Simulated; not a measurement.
Runs of the program on In. Symmetry: I4/mmm, No. 139, tetragonal system. The conventional cell has a = 3.251 Å, b = 3.251 Å, c = 4.947 Å, α = 90.00°, β = 90.00°, γ = 90.00°. Around In (site symmetry 4/mmm) lie 12 In at 3.25 to 3.38 Å.

```csv
task,level,potentials or basis,spin,fixed moment (μB),cell,k mesh,cutoff (eV),smearing,other functionals evaluated on the density,phonon path,basis error allowed,gap on the mesh (eV),pressure (GPa),V0 of scaled cells (Å³/atom),B0 (GPa)
single point,r2SCAN+D4,"all-electron LAPW, scalar-relativistic","collinear, program default start",1.0,as given,11 × 11 × 11,179,tetrahedron,"PBE, revPBE, LDA",-,0.001 eV/atom,-,(b),-,-
equation of state,r2SCAN+D3(BJ)+ATM,"all-electron LAPW, scalar-relativistic",off,-,as given,11 × 11 × 11,-,tetrahedron,-,-,0.002 eV/atom,-,-,25.70,47
single point,PBE,"all-electron LAPW, scalar-relativistic",off,-,cell strained at random at fixed volume,11 × 11 × 11,184,fermi-dirac 0.05 eV,-,-,0.001 eV/atom,none,2.1,-,-
equation of state,PBE,"all-electron LAPW, scalar-relativistic",off,-,as given,11 × 11 × 11,-,fermi-dirac 0.05 eV,-,-,0.0005 eV/atom,-,-,27.52,35
single point,PBE,"all-electron LAPW, scalar-relativistic",off,-,as given,11 × 11 × 11,179,fermi-dirac 0.05 eV,-,-,0.001 eV/atom,none,(a),-,-
```

Estimate the missing entries.

(a) 2.0; (b) 5.2.

Caveats: with tetrahedron occupations forces and stress needn't match the slope of the energy (some runs); the cell was scaled at fixed shape and fractional positions, which overstates the stiffness of a crystal with free parameters, most of all of layers and chains (some runs); the total moment is fixed, so each spin has its own Fermi level (some runs).

A k mesh can miss the band edges, and the runs leave out spin-orbit coupling on In.

A gap of «none» marks a metal or a gap under the smearing width.

Timing: 5 timed runs behind this took 8.7 to 61 s of wall time each (median 41 s), on one thread of Arm Neoverse V1. Of these: PBE single point (2 runs), 8.7 to 41 s each; r2SCAN+D4 single point, 31 s; PBE equation of state, 61 s. The times give a sense of scale, and aren't a controlled comparison. The hosts were shared, and the program was a development build.
